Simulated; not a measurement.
The system is NbPd2.

```xyz
3
Lattice="-1.4176 1.9723 4.2205 1.4176 -1.9723 4.2205 1.4176 1.9723 -4.2205" Properties=species:S:1:pos:R:3 pbc="T T T"
Pd    0.0000    0.0000    2.8144
Pd    0.0000    0.0000    5.6265
Nb    0.0000    0.0000    0.0000
```

The cell comes from a database or a generator and needn't be the stable form of this composition.

| Item | Value |
| --- | --- |
| Program | unnamed code |
| Task | relaxation of cell and atoms |
| Functional | PBEsol |
| Potentials or basis | built-in PAW |
| Cutoff | 420 eV (not typed: the program's choice for these potentials) |
| k mesh | 11 × 11 × 11 |
| Occupations | fermi-dirac, width 0.05 eV |
| Spin | no spin polarisation |

At the start: volume 15.73 Å³/atom.

Q: How do energy, volume and symmetry change on relaxing?

A: It ends after 7 steps and the volume is 15.26 Å³/atom (-3.0 %); space group Immm (No. 71, to 0.05 Å).

Step by step:
| step | energy change (eV) | largest force (eV/Å) | volume (Å³) |
| --- | --- | --- | --- |
| 1 | 0.0000 | 0.0680 | 47.20 |
| 2 | -0.0292 | 0.0031 | 45.91 |
| 3 | -0.0295 | 0.0026 | 45.78 |
| 4 | -0.0295 | 0.0027 | 45.77 |
| 5 | -0.0291 | 0.0027 | 45.77 |
| 6 | -0.0291 | 0.0004 | 45.77 |
| 7 | -0.0291 | 0.0003 | 45.77 |

Final structure:
```xyz
3
Lattice="-1.4018 1.9567 4.1719 1.4018 -1.9567 4.1719 1.4018 1.9567 -4.1719" Properties=species:S:1:pos:R:3 pbc="T T T"
Pd    0.0000    0.0000    2.7840
Pd    0.0000    0.0000    5.5598
Nb    0.0000    0.0000    0.0000
```

Caveat: the plane-wave basis is chosen anew once the cell has moved, so the energies of steps on either side of that aren't comparable; the PAW data sets come from PBE, with cores solved anew for the run's functional, which leaves a small shift of forces and pressure.

Run time: the PBEsol cell relaxation behind this (3 atoms in its input) took 50 s of wall time on 2 threads of Arm Neoverse V2, with a peak memory of 0.51 GiB. The command was `dft run input.yaml --threads 2 --pin off --max-ram 5632MiB --backend cpu --events-out ev --progress --plain --runs-dir out`. The host was shared, so the time is rough. The program was a development build.
